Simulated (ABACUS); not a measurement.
The system is NiHg.

```
CELL_PARAMETERS angstrom
2.98399 0.00000 0.00000
0.00000 2.98399 0.00000
0.00000 0.00000 3.14000
ATOMIC_POSITIONS crystal
Hg 0.00000 0.00000 0.00000
Ni 0.50000 0.50000 0.50000
```

| Item | Value |
| --- | --- |
| Program | ABACUS 3.10.1 |
| Task | single point |
| Functional | PBE |
| Potentials or basis | PseudoDojo NC SR 0.4.1 PBE standard |
| Cutoff | 1333 eV |
| Density cutoff | 5333 eV |
| Basis | plane waves |
| k mesh | 9 × 9 × 9 |
| Occupations | fermi-dirac, width 0.05 eV |
| Spin | collinear spin, ferromagnetic start |
| Starting moments | [0.0, 1.0] μB |

On this cell: pressure 18.1 GPa; largest force under 0.003 eV/Å; net moment 0.00 μB per cell; band gap on the k mesh none (metal or under the smearing width).

The same run follows on a disturbed copy (atoms moved at random, drawn with an rms of 0.05 Å):

```
Hg Ni
1.0
     2.98399    0.00000    0.00000
     0.00000    2.98399    0.00000
     0.00000    0.00000    3.14000
Hg Ni
1 1
Direct
  0.00546 0.99824 0.02097
  0.50696 0.48982 0.50543
```

Task: What does the disturbed cell give?

Result: The energy (extrapolated to zero smearing) moves by +6.3 meV/atom; pressure 18.3 GPa; largest force 0.454 eV/Å; net moment 0.00 μB per cell; band gap on the k mesh none (metal or under the smearing width).

Forces on the atoms (eV/Å):
```
Hg   0.034 -0.190 -0.412
Ni  -0.034  0.190  0.412
```

Stress tensor (GPa, compression positive):
```
18.88 -0.02 -0.04
-0.02 18.82  0.21
-0.04  0.21 17.29
```

Caveats: so large a pressure means that the cell lies far from this level's equilibrium, or that cutoff or potentials fall short (some runs).

Of two timed runs behind this (PBE single point; inputs of 2 atoms), the shorter needed 47 s of wall time and the longer 2.7 min, on 4 MPI ranks of Intel Xeon 6975P-C (Granite Rapids). Launch command: `OMP_NUM_THREADS=1 mpirun -np 4 abacus > log`. The hosts were shared with other jobs, which can slow a run.
